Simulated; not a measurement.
# BaThO$_{3}$: all-electron results

```yaml
crystal:
  lattice:
    - [4.48000, 0.00000, 0.00000]
    - [0.00000, 4.48000, 0.00000]
    - [0.00000, 0.00000, 4.48000]
  atoms:
    - { symbol: Ba, position: [0.00000, 0.00000, 0.00000] }
    - { symbol: Th, position: [0.50000, 0.50000, 0.50000] }
    - { symbol: O, position: [0.50000, 0.50000, 0.00000] }
    - { symbol: O, position: [0.00000, 0.50000, 0.50000] }
    - { symbol: O, position: [0.50000, 0.00000, 0.50000] }
```

Atom numbers follow the list: Ba1, Th2, O3, O4, O5.

The cell comes from COD entry 1010407, which wasn't checked; take it as a given geometry. It is an old determination, and later ones may differ.

Spin–orbit coupling is left out, though it moves levels of the heavy atoms by tenths of an eV or more.

Methods: DFT, PBE, all-electron LAPW, scalar-relativistic; DFT, PBE, PAW with the program's default frozen-core files, scalar-relativistic; DFT, PBE, all-electron PAW with datasets made for the crystal, scalar-relativistic.

For LAPW: a Γ-centred 5×5×5 k mesh, Fermi–Dirac smearing of 0.02 eV, basis error target 1 meV/atom, no spin polarisation. PAW takes a cutoff of 420 eV at this cell. The crystal-made all-electron datasets (AE datasets) take a cutoff of 420 eV at this cell. The runs share mesh, smearing and spin set-up. Values come from LAPW unless marked.

No spin–orbit coupling: at heavy atoms the gradients can be off by tens of per cent for that reason.

| Item | Value |
| --- | --- |
| Pressure at this cell | 9.64 GPa |
| Band gap | 2.99 eV, direct at Γ |
| Löwdin charges (with 0.30 e of the cell spilling out of the atomic basis, so their sizes and signs hang on that basis) | Ba1 1.84, Th2 0.56, O3 -0.70 e |
| Bader charges (from the PAW run) | Ba1 +1.55, Th2 +2.57, O3 -1.37 e |
| Field gradients Vzz (crystal-made datasets) | Ba1 0 (under 0.004), Th2 0 (under 0.004), O3 -5.30 (η = 0.00) in 10²¹ V/m² |
| Volume per atom | 121.4 bohr³ |

Cost: 3 timed runs behind this (inputs of 5 atoms) needed 18 to 40 s of wall time each, on 2 threads (processor not recorded). The program was a development build.
